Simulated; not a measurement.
**HgS (Cinnabar): properties at the relaxed cell**

One table from this session's results is given with a row withheld; the runs are named, their logs left out.

Program: an electronic-structure code. Level of theory: DFT PBE+D3(BJ), scalar-relativistic, plane waves, PAW. These are calculated values, not measurements.

1 further run of the same task is left out (set aside as unsound or not needed).

## The structure to begin with

The structure is trigonal, space group P3_221 (No. 154). Conventional cell: a = 4.162 Å, b = 4.162 Å, c = 9.505 Å, α = 90.00°, β = 90.00°, γ = 120.00°. Hg (site symmetry 2) has 2 S at 2.40 Å as nearest neighbours. S (site symmetry 2) is surrounded by 2 Hg at 2.40 Å.

Coordinates:

```xyz
6
Lattice="4.1623 0.0000 0.0000 -2.0811 3.6046 0.0000 0.0000 0.0000 9.5048" Properties=species:S:1:pos:R:3 pbc="T T T"
Hg    2.9703    0.0000    6.3366
Hg   -1.4851    2.5723    3.1683
Hg    0.5960    1.0323    0.0000
S     2.0753    0.0000    1.5841
S    -1.0377    1.7973    7.9207
S     1.0435    1.8074    4.7524
```

This cell was relaxed beforehand with the same method: volume 23.77 Å³/atom, gap on the mesh 1.26 eV.

The first run:

input.yaml reads:

```yaml
crystal:
  lattice:
    - [4.120237411, 0.0, 0.0]
    - [-2.0601187055, 3.5682302676, 0.0]
    - [0.0, 0.0, 9.4088209789]
  atoms:
    - { symbol: Hg, position: [0.7136168913, 0.0, 0.6666666667] }
    - { symbol: Hg, position: [0.0, 0.7136168913, 0.3333333333] }
    - { symbol: Hg, position: [0.2863831087, 0.2863831087, 0.0] }
    - { symbol: S, position: [0.4986027186, 0.0, 0.1666666667] }
    - { symbol: S, position: [0.0, 0.4986027186, 0.8333333333] }
    - { symbol: S, position: [0.5013972814, 0.5013972814, 0.5] }
basis:
  ecutwfc: 420
kpoints:
  mp_grid: { grid: [9, 9, 4] }
hamiltonian:
  xc: pbe
  dispersion: d3bj
scf:
  occupations: { method: gaussian, width: 0.02 }
output:
  forces: true
  stress: true
  eigenvalues: true
relax:
  adjacent_minimum: "off"
  f_tol: 0.01
  max_steps: 30
  cell: { stress_tol: 0.1, fix: [volume] }
```

Started as:

```
dft run input.yaml --threads 2 --pin off --max-ram 5120MiB --backend cpu --events-out ev --progress --plain --runs-dir out
```

Steps of the session up to this table: Point at V/V0 = 0.97; The cell scaled to 1.03 of its volume; Point at V/V0 = 0.94; Volume × 1.06; Point at V/V0 = 0.91; Volume × 1.10; The cell scaled to 0.88 of its volume.

One table of the session follows, with a row left open; its other results are not shown here.

It belongs to the step «Fit of the equation of state». 

```
volume (Å³/atom)  energy above the lowest point (meV/atom)  pressure (GPa)  gap on the mesh (eV)
          20.916                                      35.8            4.97                  0.87
          21.629                                         ?               ?                     ?
          22.342                                       7.1            1.78                  1.04
          23.055                                       1.6            0.75                  1.15
          23.768                                       0.0           -0.01                  1.26
          24.481                                       1.4           -0.58                  1.38
          25.194                                       4.9           -1.00                  1.48
          26.144                                      12.1           -1.41                  1.61
```

Q: Estimate the row for volume (Å³/atom) = 21.629 from the others.

Worked estimate for «energy above the lowest point (meV/atom)». A straight line through the neighbours (20.916, 35.8) and (22.342, 7.1) gives 35.8 + (7.1 − 35.8) × (21.629 − 20.916) / (22.342 − 20.916) = 21.4; a parabola fitted to 3 rows on both sides gives 18.5.

**Answer.** energy above the lowest point (meV/atom): 17.9; pressure (GPa): 3.16; gap on the mesh (eV): 0.95. In «energy above the lowest point (meV/atom)» the line misses by +3.5 and the parabola by +0.6.

Wall-clock times with 6 atoms in the input, where recorded: PBE+D3(BJ) fixed-volume relaxation (7 runs), 91 s to 2.1 min each; PBE+D3(BJ) cell relaxation, 2.3 min. They ran on 2 threads of Arm Neoverse N1. Each time covers all that its run computed. The hosts were shared, and the program was a development build.
